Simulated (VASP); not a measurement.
Runs of VASP 6.6.1 on BaC2. It takes space group C2/c (No. 15, monoclinic). Conventional cell: a = 7.551 Å, b = 4.708 Å, c = 8.212 Å, α = 90.00°, β = 110.33°, γ = 90.00°. Ba (site symmetry 2) is surrounded by 8 C at 2.94 to 3.19 Å. C (site symmetry 1) is surrounded by 1 C at 1.26 Å. The cell comes from a database or a generator and needn't be the stable form of this composition.

```tsv
level	potentials or basis	k mesh	cutoff (eV)	smearing	gap on the mesh (eV)	pressure (GPa)	largest force (eV/Å)
PBEsol	VASP PAW PBE potentials, release 64 (Ba_sv, C)	8 × 8 × 4	700	gaussian 0.02 eV	1.92	0.0	-
PBEsol	VASP PAW PBE potentials, release 64 (Ba_sv, C)	10 × 10 × 6	520	gaussian 0.02 eV	1.92	0.1	0.01
r2SCAN	VASP PAW PBE potentials, release 64 (Ba_sv, C)	8 × 8 × 4	520	gaussian 0.02 eV	2.36	1.3	0.65
PBEsol	VASP PAW PBE potentials, release 64 (Ba_sv, C_h)	8 × 8 × 4	900	gaussian 0.02 eV	1.92	(a)	(b)
PBEsol	VASP PAW PBE potentials, release 64 (Ba_sv, C)	8 × 8 × 4	520	gaussian 0.5 eV	1.92	0.1	0.01
```

Alike in all rows: task single point; no spin polarisation; cell as given.

Problem. Fill in the values left out.

Solution. (a) -0.1; (b) 0.09.

Caveats: the PAW data sets were made with another functional, which shifts forces and pressure a little; spin-orbit coupling is left out, which moves the levels of the heavy elements; the cutoff is under 1.25 times the usual one of these potentials, so pressure, stress and relaxed cells hold a basis-set (Pulay) error (some runs).

A k mesh can miss the band edges, and the runs leave out spin-orbit coupling on Ba.

Wall times with 6 atoms in the input: PBEsol single point (4 runs), 3.5 to 8.2 min each; r2SCAN single point, 13 min. They ran on one MPI rank of Intel Xeon Platinum 8488C (Sapphire Rapids). Launch command: `mpirun -np 1 vasp_std > vasp.out`. This isn't a like-for-like benchmark. The hosts were shared with other jobs.
